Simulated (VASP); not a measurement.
# AgBr (Fm-3m) in VASP: vibrations by perturbation theory with LDA

Aim: the vibrations by perturbation theory of AgBr with LDA.

Program: VASP 6.6.1. These are calculated values, not measurements. Logs are shortened: lines on timing, memory, paths and dates and some standing lists are left out, and cuts for length are marked.

## 1. The cell of the first run

It takes space group Fm-3m (No. 225, cubic). Conventional cell: a = 5.584 Å, b = 5.584 Å, c = 5.584 Å, α = 90.00°, β = 90.00°, γ = 90.00°. Ag (site symmetry m-3m) has 6 Br at 2.79 Å within 3.7 Å. Br (site symmetry m-3m) has 6 Ag at 2.79 Å within 3.7 Å.

## 2. Vibrations by perturbation theory, LDA (21.76 Å³/atom)

INCAR

```
PREC = Accurate
ENCUT = 520
EDIFF = 1E-8
ISMEAR = 0
SIGMA = 0.01
LREAL = False
LASPH = True
NELM = 100
ALGO = Normal
ISIF = 2
LWAVE = False
LCHARG = False
IBRION = 8
NSW = 1
LEPSILON = True
```

KPOINTS

```
regular mesh
0
Gamma
  12 12 12
```

POSCAR

```
AgBr
1.0
    0.0000000000      2.7918931677      2.7918931677
    2.7918931677      0.0000000000      2.7918931677
    2.7918931677      2.7918931677      0.0000000000
Ag Br
1 1
Direct
    0.0000000000      0.0000000000      0.0000000000
    0.5000000000      0.5000000000      0.5000000000
```

Potentials or basis: VASP PAW LDA potentials, release 64 (Ag, Br).

Started as:

```console
$ cat potpaw_LDA.64/Ag/POTCAR potpaw_LDA.64/Br/POTCAR > POTCAR
$ mpirun -np 1 vasp_std > vasp.out
```

OUTCAR:

```text
PREC = Accurate
   ENCUT = 520
   EDIFF = 1E-8
   ISMEAR = 0
   LREAL = False
   LASPH = True
   NELM = 100
   ISIF = 2
   IBRION = 8
   NSW = 1
   LEPSILON = True

 ion  position               nearest neighbor table
   1  0.000  0.000  0.000-   2 2.79   2 2.79   2 2.79   2 2.79   2 2.79   2 2.79
   2  0.500  0.500  0.500-   1 2.79   1 2.79   1 2.79   1 2.79   1 2.79   1 2.79

  LATTYP: Found a face centered cubic cell.
 ALAT       =     5.5837863354

  Lattice vectors:

 A1 = (   0.0000000000,   2.7918931677,   2.7918931677)
 A2 = (   2.7918931677,   0.0000000000,   2.7918931677)
 A3 = (   2.7918931677,   2.7918931677,   0.0000000000)

Analysis of symmetry for initial positions (statically):
=====================================================================
 Subroutine PRICEL returns:
 Original cell was already a primitive cell.

 Routine SETGRP: Setting up the symmetry group for a
 face centered cubic supercell.

 Subroutine GETGRP returns: Found 48 space group operations
 (whereof 48 operations were pure point group operations)
 out of a pool of 48 trial point group operations.

The static configuration has the point symmetry O_h .

Analysis of symmetry for dynamics (positions and initial velocities):
=====================================================================
 Subroutine PRICEL returns:
 Original cell was already a primitive cell.

 Routine SETGRP: Setting up the symmetry group for a
 face centered cubic supercell.

 Subroutine GETGRP returns: Found 48 space group operations
 (whereof 48 operations were pure point group operations)
 out of a pool of 48 trial point group operations.

The dynamic configuration has the point symmetry O_h .

 Subroutine INISYM returns: Found 48 space group operations
 (whereof 48 operations are pure point group operations),
 and found     1 'primitive' translations

----------------------------------------------------------------------------------------

                                     Primitive cell

  volume of cell :      43.5238

  direct lattice vectors                    reciprocal lattice vectors
     0.000000000  2.791893168  2.791893168    -0.179089947  0.179089947  0.179089947
     2.791893168  0.000000000  2.791893168     0.179089947 -0.179089947  0.179089947
     2.791893168  2.791893168  0.000000000     0.179089947  0.179089947 -0.179089947

  length of vectors
     3.948333182  3.948333182  3.948333182     0.310192888  0.310192888  0.310192888

  position of ions in fractional coordinates (direct lattice)
     0.000000000  0.000000000  0.000000000
     0.500000000  0.500000000  0.500000000

  ion indices of the primitive-cell ions
   primitive index   ion index
                 1           1
                 2           2

----------------------------------------------------------------------------------------

 KPOINTS: regular mesh

Automatic generation of k-mesh.
 Grid dimensions read from file:
 generate k-points for:   12   12   12

 Generating k-lattice:

  Cartesian coordinates                     Fractional coordinates (reciprocal lattice)
    -0.014924162  0.014924162  0.014924162     0.083333333  0.000000000  0.000000000
     0.014924162 -0.014924162  0.014924162     0.000000000  0.083333333  0.000000000
     0.014924162  0.014924162 -0.014924162     0.000000000  0.000000000  0.083333333

  Length of vectors
     0.025849407  0.025849407  0.025849407

  Shift w.r.t. Gamma in fractional coordinates (k-lattice)
     0.000000000  0.000000000  0.000000000

 Subroutine IBZKPT returns following result:
 ===========================================

[... 492 lines left out ...]
 -----------------------------------------------------------------------------
  energy-cutoff  :      520.00
  volume of cell :       43.52
      direct lattice vectors                 reciprocal lattice vectors
     0.000000000  2.791893168  2.791893168    -0.179089947  0.179089947  0.179089947
     2.791893168  0.000000000  2.791893168     0.179089947 -0.179089947  0.179089947
     2.791893168  2.791893168  0.000000000     0.179089947  0.179089947 -0.179089947

 POSITION                                       TOTAL-FORCE (eV/Angst)
 -----------------------------------------------------------------------------------
      0.00000      0.00000      0.00000         0.000000     -0.000000     -0.000000
      2.79189      2.79189      2.79189        -0.000000      0.000000      0.000000
 -----------------------------------------------------------------------------------
    total drift:                               -0.000000      0.000000      0.000000

  FREE ENERGIE OF THE ION-ELECTRON SYSTEM (eV)
  ---------------------------------------------------
  free  energy   TOTEN  =        -6.4123322613 eV

  energy  without entropy=       -6.4123322613  energy(sigma->0) =       -6.41233226

 HEAD OF MICROSCOPIC STATIC DIELECTRIC TENSOR (INDEPENDENT PARTICLE, excluding Hartree and local field effects)
 ------------------------------------------------------
           7.179446     0.000000     0.000000
           0.000000     7.179446     0.000000
          -0.000000     0.000000     7.179446
 ------------------------------------------------------

 Free energy of the ion-electron system (eV)
  ---------------------------------------------------
  ---------------------------------------------------
  free energy    TOTEN  =        -0.72799728 eV

  energy without entropy =       -0.72799728

------------------------ aborting loop because EDIFF is reached ----------------------------------------

--------------------------------------- Ionic step        2  -------------------------------------------

------------------------ aborting loop because EDIFF is reached ----------------------------------------

--------------------------------------- Ionic step        3  -------------------------------------------

------------------------ aborting loop because EDIFF is reached ----------------------------------------

 PIEZOELECTRIC TENSOR FIELD DIRECTION 3  (e Angst)
 -----------------------------------------------------------------------------
    -0.00068  0.00000  0.00000           (  0.00001  0.00000  0.00000)
     0.00000 -0.00068 -0.00000           (  0.00000  0.00001 -0.00000)
     0.00000 -0.00000 -0.00287           (  0.00000 -0.00000  0.00002)

 PIEZOELECTRIC TENSOR FIELD DIRECTION 3  (C/m^2)
 -----------------------------------------------------------------------------
    -0.00025  0.00000  0.00000
     0.00000 -0.00025 -0.00000
     0.00000 -0.00000 -0.00106

--------------------------------------- Ionic step        4  -------------------------------------------

------------------------ aborting loop because EDIFF is reached ----------------------------------------

[... ionic steps 5 to 6 ...]

--------------------------------------- Ionic step        7  -------------------------------------------

 Free energy of the ion-electron system (eV)
  ---------------------------------------------------
  ---------------------------------------------------
  free energy    TOTEN  =        -0.13434451 eV

  energy without entropy =       -0.13434451

------------------------ aborting loop because EDIFF is reached ----------------------------------------

 INTERNAL STRAIN TENSOR  FOR ION    2  DIRECTION 1   (eV/Angst):
 -----------------------------------------------------------------------------
     0.00083  0.00000 -0.00000
    -0.00000  0.01843  0.00000
     0.00000  0.00000  0.01843

 MACROSCOPIC STATIC DIELECTRIC TENSOR (including local field effects in DFT)
 ------------------------------------------------------
           6.832147    -0.000000     0.000000
          -0.000000     6.832147     0.000000
          -0.000000    -0.000000     6.832147
 ------------------------------------------------------

 PIEZOELECTRIC TENSOR (including local field effects)  for field in x, y, z        (e  Angst)
          XX          YY          ZZ          XY          YZ          ZX
  --------------------------------------------------------------------------------
  x     0.00000     0.00000     0.00000     0.00000     0.00000     0.00000
  y     0.00000     0.00000     0.00000     0.00000     0.00000     0.00000
  z     0.00000     0.00000     0.00000     0.00000     0.00000     0.00000

 PIEZOELECTRIC TENSOR (including local field effects)  for field in x, y, z        (C/m^2)
          XX          YY          ZZ          XY          YZ          ZX
  --------------------------------------------------------------------------------
  x     0.00000     0.00000     0.00000     0.00000     0.00000     0.00000
  y     0.00000     0.00000     0.00000     0.00000     0.00000     0.00000
  z     0.00000     0.00000     0.00000     0.00000     0.00000     0.00000

 BORN EFFECTIVE CHARGES (including local field effects) (in |e|, cummulative output)
 ---------------------------------------------------------------------------------
 ion    1
    1     1.49632    -0.00000     0.00000
    2     0.00000     1.49632     0.00000
    3     0.00000     0.00000     1.49632
 ion    2
    1    -1.49632     0.00000     0.00000
    2    -0.00000    -1.49632     0.00000
    3     0.00000     0.00000    -1.49632

 INTERNAL STRAIN TENSOR FOR ION    2 for displacements in x,y,z  (eV/Angst):
          X           Y           Z          XY          YZ          ZX
  --------------------------------------------------------------------------------
  x     0.00000     0.00000     0.00000     0.00000     0.00000     0.00000
  y     0.00000     0.00000     0.00000     0.00000     0.00000     0.00000
  z     0.00000     0.00000     0.00000     0.00000     0.00000     0.00000

 SECOND DERIVATIVES (NOT SYMMETRIZED)
 ------------------------------------
               1X          1Y          1Z          2X          2Y          2Z
  1X    -1.612562    0.000000    0.000000    1.612562    0.000000    0.000000
  1Y     0.000000   -1.612562    0.000000    0.000000    1.612562    0.000000
  1Z     0.000000    0.000000   -1.612562    0.000000    0.000000    1.612562
  2X     1.621004    0.000000    0.000000   -1.621004    0.000000    0.000000
  2Y     0.000000    1.621004    0.000000    0.000000   -1.621004    0.000000
  2Z     0.000000    0.000000    1.621004    0.000000    0.000000   -1.621004

 Eigenvectors and eigenvalues of the dynamical matrix
 ----------------------------------------------------

   1 f  =    2.934582 THz    18.438521 2PiTHz   97.887110 cm-1    12.136449 meV
             X         Y         Z           dx          dy          dz
      0.000000  0.000000  0.000000    -0.651354    0.000000    0.000000
      2.791893  2.791893  2.791893     0.758774    0.000000    0.000000
[... 21 lines left out ...]
   6 f/i=    0.003787 THz     0.023792 2PiTHz    0.126309 cm-1     0.015660 meV
             X         Y         Z           dx          dy          dz
      0.000000  0.000000  0.000000    -0.758774    0.000000    0.000000
      2.791893  2.791893  2.791893    -0.651354    0.000000    0.000000

--------------------------------------------------------------------------------------------------------

 MACROSCOPIC STATIC DIELECTRIC TENSOR IONIC CONTRIBUTION
 ------------------------------------------------------
           5.757540    -0.000000     0.000000
           0.000000     5.757540    -0.000000
           0.000000    -0.000000     5.757540
 ------------------------------------------------------

 ELASTIC MODULI CONTR FROM IONIC RELAXATION (kBar)
 Direction    XX          YY          ZZ          XY          YZ          ZX
 --------------------------------------------------------------------------------
 XX           0.0000      0.0000      0.0000      0.0000      0.0000      0.0000
 YY           0.0000      0.0000      0.0000      0.0000      0.0000      0.0000
 ZZ           0.0000      0.0000      0.0000      0.0000      0.0000      0.0000
 XY           0.0000      0.0000      0.0000      0.0000      0.0000      0.0000
 YZ           0.0000      0.0000      0.0000      0.0000      0.0000      0.0000
 ZX           0.0000      0.0000      0.0000      0.0000      0.0000      0.0000
 --------------------------------------------------------------------------------

 PIEZOELECTRIC TENSOR IONIC CONTR  for field in x, y, z        (C/m^2)
          XX          YY          ZZ          XY          YZ          ZX
  --------------------------------------------------------------------------------
  x     0.00000     0.00000     0.00000     0.00000     0.00000     0.00000
  y     0.00000     0.00000     0.00000     0.00000     0.00000     0.00000
  z     0.00000     0.00000     0.00000     0.00000     0.00000     0.00000
```

It took 16 min on 1 thread of Intel Xeon 8259CL, shared host; peak memory 0.4 GiB.

What came out:

* Electronic dielectric tensor (diagonal): 6.83
* Born charges (mean of the diagonal): Ag +1.50; Br -1.50 e
* Highest phonon frequency at Γ, LO-TO splitting left out: 98 cm⁻¹

Phonon frequencies in cm⁻¹ (negative: imaginary):
```
              q point     frequencies
(0.000, 0.000, 0.000)  0 0 0 98 98 98
```

Electronic dielectric tensor:
```
6.83 0.00 0.00
0.00 6.83 0.00
0.00 0.00 6.83
```

Born effective charge tensors (e):
atom 1, Ag
```
1.50 0.00 0.00
0.00 1.50 0.00
0.00 0.00 1.50
```
atom 2, Br
```
-1.50  0.00  0.00
 0.00 -1.50  0.00
 0.00  0.00 -1.50
```
